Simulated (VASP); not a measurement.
The system is Ca3GeO.

```xyz
5
Lattice="4.3891 0.0000 0.0000 0.0000 4.3891 0.0000 0.0000 0.0000 4.3891" Properties=species:S:1:pos:R:3 pbc="T T T"
Ge    0.0000    0.0000    0.0000
Ca    2.1945    0.0000    2.1945
Ca    2.1945    2.1945    0.0000
Ca    0.0000    2.1945    2.1945
O     2.1945    2.1945    2.1945
```

The cell isn't the ideal one: volume scaled by 0.8.

```yaml
Program: VASP 6.6.1
Task: relaxation of cell and atoms
Functional: PBE
Dispersion: TS
Potentials_or_basis: VASP PAW PBE potentials, release 64 (Ge_d, Ca_sv, O)
Cutoff: 600 eV
k_mesh: 6 × 6 × 6
Occupations: gaussian, width 0.01 eV
Spin: no spin polarisation
```

At the start: pressure 11.9 GPa; volume 16.91 Å³/atom.

Where does the relaxation end?

Over 4 steps the energy falls by 78.0 meV/atom and the volume is 19.21 Å³/atom (+13.6 %); space group Pm-3m (No. 221, to 0.05 Å).

The path:
```csv
step,energy change (eV),largest force (eV/Å),pressure (GPa),volume (Å³)
1,0.0000,0.0000,11.89,84.55
2,-0.0643,0.0000,10.68,85.47
3,-0.3863,0.0000,0.92,95.00
4,-0.3898,0.0000,0.08,96.07
```

Final structure:
```
Ge Ca O
1.0
     4.58000    0.00000    0.00000
     0.00000    4.58000    0.00000
     0.00000    0.00000    4.58000
Ge Ca O
1 3 1
Direct
  0.00000 0.00000 0.00000
  0.50000 0.00000 0.50000
  0.50000 0.50000 0.00000
  0.00000 0.50000 0.50000
  0.50000 0.50000 0.50000
```

Caveat: atom-pairwise D2, TS and ULG terms overbind metals; pairwise dispersion overbinds metals, which lowers pressure and volume.

Cost: the VASP run behind this (5 atoms in its input) took 2.5 min (wall time) on one MPI rank of Intel Xeon 6975P-C (Granite Rapids). The host was shared with other jobs.
